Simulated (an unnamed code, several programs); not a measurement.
SrClF (started from an entry of an open crystallographic database), relaxed with PBE in the unnamed code (plane waves, PAW): the symmetry is P4/nmm (No. 129, tetragonal); a = 4.166 Å, c = 7.054 Å in the conventional setting, 20.41 Å³ an atom. Sr has 4 F at 2.52 Å and 5 Cl at 3.13–3.15 Å; Cl has 5 Sr at 3.13–3.15 Å and 4 F at 3.26 Å; F has 4 Sr at 2.52 Å and 4 Cl at 3.26 Å. The cell was then scaled with its shape and fractional coordinates held, which makes it stiffer than a relaxed compression. The values are computed, spin-unpolarised, and not measurements.

| V (Å³/atom) | E (meV/atom) |
| --- | --- |
| 19.183 | 13.27 |
| 20.408 | 0.00 |
| 21.020 | 2.73 |
| 21.632 | 10.43 |

Problem. Pass a cubic E = c₀ + c₁u + c₂u² + c₃u³, with u = V − 20.561 Å³, through these points.

Solution. c₀ = 0.16, c₁ = +2.253, c₂ = 7.585, c₃ = -0.6903 (meV and Å³).

Problem. Where is the minimum, and what bulk modulus follows?

Solution. dE/du = 0 at u = -0.146, so V₀ = 20.42 Å³. B = V₀ d²E/dV² = 20.42 × (2c₂ + 6c₃u) = 20.42 × 15.774 = 322 meV/Å³, and 1 meV/Å³ is 0.16022 GPa: 52 GPa. A third-order Birch-Murnaghan fit to all five points gives 20.41 Å³ and 51 GPa.

Problem. Predict the energy and the pressure at the withheld volume, 19.796 Å³.

Solution. With u = -0.765: E ≈ 3.18 meV and P = −dE/dV ≈ +1.69 GPa. The run gives 3.14 meV and, from its stress, +1.68 GPa.

Run times: 5 of the runs behind this (PBE single point; inputs of 6 atoms) took 3.2 to 3.5 s of wall time each (median 3.3 s), on 2 threads of Arm Neoverse V1. Launch command: `dft run input.yaml --threads 2 --pin off --max-ram 3686MiB --backend cpu --events-out ev --progress --plain --runs-dir out`. The hosts were shared, and the unnamed code was a development build.
